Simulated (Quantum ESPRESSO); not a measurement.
WN2 under changes of volume

One of the cells (13.180 Å³/atom); the others are scaled copies at fixed shape and fractional positions:

```
CELL_PARAMETERS angstrom
1.44500 0.83427 5.46667
-1.44500 0.83427 5.46667
0.00000 -1.66854 5.46667
ATOMIC_POSITIONS crystal
W 0.00000 0.00000 0.00000
N 0.82300 0.82300 0.82300
N 0.17700 0.17700 0.17700
```

```yaml
Program: Quantum ESPRESSO 7.5
Functional: PBE
Potentials_or_basis: SSSP 1.3 efficiency PBE
Cutoff: 816 eV
Density_cutoff: 6531 eV
k_mesh: 11 × 11 × 11
Occupations: fermi-dirac, width 0.05 eV
Spin: no spin polarisation
```

```csv
volume (Å³/atom),energy over the lowest point (meV/atom),pressure (GPa),largest force (eV/Å)
12.390,0.00,-12.1,0.599
12.653,21.66,-14.8,0.502
12.917,47.53,-17.2,0.415
13.180,77.23,-19.4,0.336
13.444,110.29,-21.3,0.262
13.708,?,?,?
13.971,185.12,-24.5,0.126
```

Question: What does the run at 13.708 Å³/atom give?

Answer: Energy over the lowest point 146.38 meV/atom; pressure -23.0 GPa; largest force 0.192 eV/Å.

Worked out: A Birch-Murnaghan fit of order 3 (a polynomial in V^(-2/3)) to the other rows has no minimum within the range. It gives 146.44 meV/atom at 13.708 Å³/atom, against the run's 146.38, and -dE/dV = -22.8 GPa, against -23.0.

Energies are extrapolated to zero smearing.

Run times: 7 timed runs behind this (PBE single point; inputs of 3 atoms) took 72 to 90 s of wall time each (median 76 s), on 2 MPI ranks of Intel Xeon 6975P-C (Granite Rapids). Launch command: `OMP_NUM_THREADS=1 mpirun -n 2 pw.x -nk 2 -in pw.in > pw.out`. The hosts were shared with other jobs, which can slow a run.
